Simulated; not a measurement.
## YB$_{2}$: what symmetry allows forces and stress to be

```xyz
3
Lattice="3.3760 0.0000 0.0000 -1.6880 2.9237 0.0000 0.0000 0.0000 3.5839" Properties=species:S:1:pos:R:3 pbc="T T T"
Y     0.0000    0.0000    0.0000
B     0.0000    1.9491    1.8604
B     1.6880    0.9746    1.7235
```

Method: DFT PBE, scalar-relativistic, plane waves, PAW.

Cutoff 420 eV; k points 12×12×10 on the computed 3-atom cell (Γ-centred); Gaussian smearing, width 0.10 eV; no spin polarisation.

This distorted cell has space group P-3m1, with 12 operations.

Without a calculation: in which directions can each atom feel a force?

A force must be left unchanged by every operation that keeps its atom in place, so it lies in the space that those operations leave fixed. Atoms that the group maps onto each other feel forces of one size.
| atom | site symmetry | operations at the site | equivalent to atom | allowed force (Cartesian) |
| --- | --- | --- | --- | --- |
| Y1 | -3m. | 12 | 1 | none |
| B2 | 3m. | 6 | 2 | along (0.00, 0.00, 1.00) |
| B3 | 3m. | 6 | 2 | along (0.00, 0.00, 1.00) |

That leaves 1 independent force component of 9. A relaxation in this cell that keeps the symmetry moves the atoms in these directions alone.

And the stress tensor?

It must be invariant under the point group, which leaves 2 independent components: yz, xz, xy vanish; xx = yy.

Do the computed values obey this?

Yes. Forces (eV/Å):
```
Y1   0.000  0.000  0.000
B2   0.000  0.000 -0.956
B3   0.000  0.000  0.956
```

Stress (GPa, compression positive, xx yy zz yz xz xy): -3.08 -3.08 22.07 0.00 0.00 0.00. The program imposes the same operations on density, forces and stress, so this confirms the analysis and is no independent test of the calculation.

Run time: the PBE single point behind this (3 atoms in its input) needed 8.3 s of wall time on one thread (processor not recorded). The command was `dft run input.yaml --threads 1 --pin off --max-ram 1331MiB --backend cpu --events-out ev --progress --plain --runs-dir out`. The program was a development build.
